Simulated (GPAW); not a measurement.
**MnAu: relaxation of cell and atoms with PBEsol**

Crystal: MnAu.

```
Au Mn
1.0
     3.20776    0.00000    0.00000
     0.00000    3.20776    0.00000
     0.00000    0.00000    3.20776
Au Mn
1 1
Direct
  0.00000 0.00000 0.00000
  0.50000 0.50000 0.50000
```

The cell comes from a database or a generator and needn't be the stable form of this composition.

- Program: GPAW 26.7.0
- Task: relaxation of cell and atoms
- Functional: PBEsol
- Potentials or basis: PAW data sets generated in the run's folder for this functional
- Cutoff: 600 eV
- Basis: pw
- k mesh: 8 × 8 × 8
- Occupations: fermi-dirac, width 0.05 eV
- Spin: collinear spin, ferromagnetic start
- Starting moments: [0.0, 4.0] μB
- Target pressure: 20 GPa
- Maxiter: 150
- Optimizer: BFGS
- Fmax: 0.02 eV/Å
- Max steps: 60
- Target pressure: 20 GPa
- Convergence: density=1e-05 forces=0.0001

```
Relaxed volume                                         : 14.21 Å³/atom
Relaxed cell                                           : a = 3.052 Å, b = 3.052 Å, c = 3.052 Å, α = 90.00°, β = 90.00°, γ = 90.00°
Space group after relaxing (to 0.05 Å)                 : Pm-3m (No. 221)
Energy change on relaxing (the enthalpy is what falls) : +76.2 meV/atom
Ionic steps                                            : 5
Pressure after relaxing                                : 20.0 GPa
Band gap on the k mesh                                 : none (metal or under the smearing width)
Net moment                                             : 3.79 μB per cell
Site moments                                           : Au +0.10; Mn +3.50 μB
```

Step by step:
```csv
step,energy change (eV),largest force (eV/Å),pressure (GPa),volume (Å³)
1,0.0000,0.0000,-5.16,33.01
2,-0.0224,0.0000,1.70,31.22
3,0.2699,0.0000,27.17,27.62
4,0.1422,0.0000,19.31,28.51
5,0.1523,0.0000,19.97,28.43
```

Final structure:
```cif
data_structure
_symmetry_space_group_name_H-M 'P 1'
_symmetry_Int_Tables_number 1
_cell_length_a 3.0520
_cell_length_b 3.0520
_cell_length_c 3.0520
_cell_angle_alpha 90.000
_cell_angle_beta 90.000
_cell_angle_gamma 90.000
_cell_volume 28.43
loop_
_atom_site_label
_atom_site_type_symbol
_atom_site_fract_x
_atom_site_fract_y
_atom_site_fract_z
_atom_site_occupancy
Au1 Au 0.00000 0.00000 0.00000 1
Mn1 Mn 0.50000 0.50000 0.50000 1
```

Levels at points of the mesh, in eV from the Fermi level:
Spin up:
| k point | band 12 | band 13 | band 14 | band 15 | band 16 | band 17 | band 18 | band 19 |
| --- | --- | --- | --- | --- | --- | --- | --- | --- |
| (0.00, 0.00, 0.00) | -2.17 | -1.01 | -1.01 | -1.01 | 6.89 | 6.89 | 6.89 | 14.08 |
| (0.50, 0.00, 0.00) | -2.57 | -2.57 | -2.13 | -1.87 | -0.77 | 13.63 | 13.71 | 13.71 |
| (0.50, 0.50, 0.00) | -1.47 | -1.22 | -1.22 | -0.70 | -0.70 | 3.66 | 6.52 | 13.96 |
| (0.50, 0.50, 0.50) | -3.12 | -1.44 | -1.44 | 4.20 | 6.41 | 6.41 | 6.41 | 6.90 |
Spin down:
```csv
k point,band 9,band 10,band 11,band 12,band 13,band 14
"(0.00, 0.00, 0.00)",-4.37,-4.37,0.74,0.74,2.05,2.05
"(0.50, 0.00, 0.00)",-4.61,-3.99,-2.00,-0.46,0.39,0.39
"(0.50, 0.50, 0.00)",-3.10,-1.51,-0.81,-0.81,1.15,2.17
"(0.50, 0.50, 0.50)",-3.04,-1.77,-1.77,-1.77,2.34,2.34
```

Wall time 2.7 min on 1 thread of Arm Neoverse V2 (shared host), peak memory 0.28 GiB.

Caveat: with these Cu and Au data sets, volumes or pressures lay over 1.5 % or 2 GPa off other programs in two to four cells of ten; each step starts from the last one's moments, so a moment once lost doesn't come back; the real-space grid changes only in steps as the cell moves. Spin-orbit coupling is left out, which matters for the levels of Au.
